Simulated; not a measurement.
A 4-atom cell of GeS (Cmcm) from a materials database, relaxed with r2SCAN+rVV10, was run in a plane-wave code under altered settings. All numbers are computed, without spin polarisation but where a row says otherwise.

```yaml
crystal:
  lattice:
    - [1.92651, -5.42684, 0.00000]
    - [1.92651, 5.42684, 0.00000]
    - [0.00000, 0.00000, 3.84258]
  atoms:
    - { symbol: Ge, position: [0.86453, 0.13547, 0.25000] }
    - { symbol: Ge, position: [0.13547, 0.86453, 0.75000] }
    - { symbol: S, position: [0.64752, 0.35248, 0.25000] }
    - { symbol: S, position: [0.35248, 0.64752, 0.75000] }
```

The base run's other keys:
```yaml
kpoints:
  mp_grid: { grid: [4, 4, 4] }
hamiltonian:
  xc: hse06
scf:
  occupations: { method: fixed }
  n_extra_bands: 5
```

It takes 16 iterations with 1601 plane waves at 420 eV and 21 k points, and leaves a mean stress of +0.37 GPa. The gap over this mesh is 1.347 eV. It ran on 4 threads of Arm Neoverse N1, on a shared host.

Outcomes, with energy and stress as changes against the base:
```csv
setting,outcome,ΔF (meV/atom),Δ mean stress (GPa),gap on the mesh (eV),iterations,wall time
"PBE hybrid, exx coeff 1.0, omega 0.1 1/Å",converged,–,-4.6,4.257,29,62 s
"PBE hybrid, exx coeff 0.3, omega 0.5 1/Å",converged,–,+0.3,1.098,16,38 s
"PBE hybrid, exx coeff 0.2, omega 0.5 1/Å",converged,–,+0.8,1.032,17,38 s
"PBE hybrid, exx coeff 1.5, omega 0.5 1/Å",refused,–,–,–,–,0.05 s
scf.mixing.preconditioner: none,converged,0.0,0.0,1.347,16,38 s
```
A dash marks a value that wasn't obtained or can't be compared. Stress is positive in compression. The base took 41 s.

- PBE hybrid, exx coeff 1.0, omega 0.1 1/Å. That is 100 % exact exchange, screened with ω = 0.1 1/Å, against HSE06's 25 % screened at 0.208 1/Å. The mean stress moves by -4.6 GPa and the gap on the mesh by +2.910 eV (to 4.257). Totals of different functionals aren't comparable. The program warns that on this mesh the truncation of the exchange isn't bounded, so part of the change can be an error of the mesh.
- PBE hybrid, exx coeff 0.3, omega 0.5 1/Å. That is 30 % exact exchange, screened with ω = 0.5 1/Å, against HSE06's 25 % screened at 0.208 1/Å. The mean stress moves by +0.3 GPa and the gap on the mesh by -0.248 eV (to 1.098). Totals of different functionals aren't comparable.
- PBE hybrid, exx coeff 0.2, omega 0.5 1/Å. That is 20 % exact exchange, screened with ω = 0.5 1/Å, against HSE06's 25 % screened at 0.208 1/Å. The mean stress moves by +0.8 GPa and the gap on the mesh by -0.315 eV (to 1.032). Totals of different functionals aren't comparable.
- PBE hybrid, exx coeff 1.5, omega 0.5 1/Å. It is rejected at once. Error: invalid value for `hamiltonian.xc.exx.coeff`: must be finite and in (0, 1]; got 1.5

Within 1 meV an atom, 0.1 GPa and 0.005 eV of the base stay: scf.mixing.preconditioner: none.

The runs are scalar-relativistic, without spin-orbit coupling.

The program warns that its thresholds are loose for a hybrid's stress.

The meshes of the hybrids are coarse, so their gaps aren't converged to the digits shown.
